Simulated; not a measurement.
The system is LaSb.

```
CELL_PARAMETERS angstrom
0.00000 3.24500 3.24500
3.24500 0.00000 3.24500
3.24500 3.24500 0.00000
ATOMIC_POSITIONS crystal
La 0.00000 0.00000 0.00000
Sb 0.50000 0.50000 0.50000
```

```yaml
Program: an electronic-structure code
Task: relaxation of cell and atoms
Functional: r2SCAN
Potentials_or_basis: built-in PAW
Cutoff: "500 eV (not typed: the program's choice for these potentials)"
k_mesh: 7 × 7 × 7
Occupations: fermi-dirac, width 0.05 eV
Spin: no spin polarisation
Hubbard_terms: La f U = 1 eV
```

At the start: volume 34.17 Å³/atom.

Q: Where does the relaxation end?

A: It ends after 5 steps and the volume is 35.37 Å³/atom (+3.5 %); space group Fm-3m (No. 225, to 0.05 Å).

The path:
```
step  energy change (eV)  largest force (eV/Å)  volume (Å³)
   1              0.0000                0.0000        68.34
   2             -0.0061                0.0000        72.64
   3             -0.0146                0.0000        70.84
   4             -0.0147                0.0000        70.74
   5             -0.0150                0.0000        70.74
```

Final structure:
```
CELL_PARAMETERS angstrom
0.00000 3.28258 3.28258
3.28258 0.00000 3.28258
3.28258 3.28258 0.00000
ATOMIC_POSITIONS crystal
La 0.00000 0.00000 0.00000
Sb 0.50000 0.50000 0.50000
```

Caveat: the magnetic or orbital state may not be the lowest; the plane-wave basis is chosen anew once the cell has moved, so the energies of steps on either side of that aren't comparable; U without spin polarisation on a metal has little footing; the PAW data sets come from PBE, with cores solved anew for the run's functional, which leaves a small shift of forces and pressure; the U is typed as a test and isn't derived for this compound.

Timing: the r2SCAN+U cell relaxation behind this (2 atoms in its input) took 15 s (wall time) on 2 threads of Arm Neoverse V1, with a peak memory of 0.6 GiB. Command: `dft run input.yaml --threads 2 --pin off --max-ram 5632MiB --backend cpu --events-out ev --progress --plain --runs-dir out`. The host was shared, and the program was a development build.
